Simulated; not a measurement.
# CaMg₂As₂, one cell by several methods

```yaml
crystal:
  lattice:
    - [4.34000, 0.00000, 0.00000]
    - [-2.17000, 3.75855, 0.00000]
    - [0.00000, 0.00000, 7.13000]
  atoms:
    - { symbol: Ca, position: [0.00000, 0.00000, 0.00000] }
    - { symbol: Mg, position: [0.33333, 0.66667, 0.63420] }
    - { symbol: Mg, position: [0.66667, 0.33333, 0.36580] }
    - { symbol: As, position: [0.33333, 0.66667, 0.25070] }
    - { symbol: As, position: [0.66667, 0.33333, 0.74930] }
```

Atoms are numbered in the order listed.

The cell is COD entry 7221199, as deposited and not checked against the literature; nothing was relaxed.

Methods: DFT, PBE, PAW with the program's default frozen-core files, scalar-relativistic; DFT, PBE, all-electron PAW with datasets made for the crystal, scalar-relativistic; DFT, PBE, all-electron LAPW, scalar-relativistic.

For PAW: a Γ-centred 7×7×4 k mesh, Fermi–Dirac smearing of 0.08 eV, cutoff 420 eV, no spin polarisation. The crystal-made all-electron datasets (AE datasets) take a cutoff of 280 eV at this cell. LAPW targets a basis error of 0.5 meV/atom. The runs share mesh, smearing and spin set-up. Plane-wave (PAW) pressures include the program's estimate of the Pulay term.

Stress and pressure are positive in compression.

Levels count from the top of the valence band.

```json
{"quantity": "pressure (GPa)", "PAW": "1.09", "AE datasets": "1.09", "LAPW": "1.09"}
{"quantity": "stress xx (GPa)", "PAW": "1.27", "AE datasets": "1.26", "LAPW": "1.27"}
{"quantity": "stress zz (GPa)", "PAW": "0.74", "AE datasets": "0.73", "LAPW": "0.73"}
{"quantity": "force on Mg2, z (eV/Å)", "PAW": "-0.026", "AE datasets": "-0.027", "LAPW": "-0.027"}
{"quantity": "force on As4, z (eV/Å)", "PAW": "-0.122", "AE datasets": "-0.123", "LAPW": "-0.123"}
{"quantity": "band gap (eV)", "PAW": "1.279", "AE datasets": "1.278", "LAPW": "1.278"}
{"quantity": "highest filled level at Γ (eV)", "PAW": "0.000", "AE datasets": "0.000", "LAPW": "0.000"}
{"quantity": "lowest empty level at Γ (eV)", "PAW": "1.669", "AE datasets": "1.667", "LAPW": "1.667"}
{"quantity": "highest filled level at A (eV)", "PAW": "-0.540", "AE datasets": "-0.541", "LAPW": "-0.541"}
{"quantity": "lowest empty level at A (eV)", "PAW": "2.219", "AE datasets": "2.217", "LAPW": "2.217"}
{"quantity": "highest filled level at L (eV)", "PAW": "-0.949", "AE datasets": "-0.949", "LAPW": "-0.949"}
{"quantity": "lowest empty level at L (eV)", "PAW": "1.700", "AE datasets": "1.698", "LAPW": "1.699"}
```

PAW's pressure differs from the LAPW value by about 0.01 GPa or less.

Cost: 3 timed runs behind this (inputs of 5 atoms) took 19 to 34 s of wall time each, on 2 threads (processor not recorded). The program was a development build.
